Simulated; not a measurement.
**GdPd3 under changes of volume**

One of the cells (16.979 Å³/atom); the others are scaled copies at fixed shape and fractional positions:

```
CELL_PARAMETERS angstrom
4.08000 0.00000 0.00000
0.00000 4.08000 0.00000
0.00000 0.00000 4.08000
ATOMIC_POSITIONS crystal
Gd 0.00000 0.00000 0.00000
Pd 0.50000 0.50000 0.00000
Pd 0.50000 0.00000 0.50000
Pd 0.00000 0.50000 0.50000
```

- Program: an electronic-structure code
- Functional: PBE
- Potentials or basis: built-in PAW
- Cutoff: 420 eV (not typed: the program's choice for these potentials)
- k mesh: 7 × 7 × 7
- Occupations: fermi-dirac, width 0.05 eV
- Spin: collinear spin, ferromagnetic start
- Starting moments: [7.0, 0.0, 0.0, 0.0] μB

```csv
volume (Å³/atom),energy over the lowest point (meV/atom),pressure (GPa)
15.961,?,?
16.300,60.08,13.8
16.640,34.81,10.1
16.979,16.92,6.8
17.319,5.61,3.9
17.659,0.18,1.3
17.998,0.00,-1.1
```

Problem. What does the run at 15.961 Å³/atom give?

Solution. Energy over the lowest point 93.62 meV/atom; pressure 17.9 GPa.

Worked out: A Birch-Murnaghan fit of order 3 (a polynomial in V^(-2/3)) to the other rows has its minimum at 17.84 Å³/atom with B0 = V·E''(V) = 123 GPa and B' = 4.9. It gives 93.53 meV/atom at 15.961 Å³/atom, against the run's 93.62, and -dE/dV = 17.9 GPa, against 17.9.

Energies are extrapolated to zero smearing.

Caveats: without U or exact exchange the f levels are misplaced, which can shift volumes.

Time and hardware: 7 timed runs behind this (PBE single point; inputs of 4 atoms) took 10 to 20 s of wall time each (median 17 s), on one thread of Intel Xeon at 2.3 GHz. Launch command: `dft run input.yaml --threads 1 --pin off --max-ram 3584MiB --backend cpu --events-out ev --progress --plain --runs-dir out`. The hosts were shared, and the program was a development build.
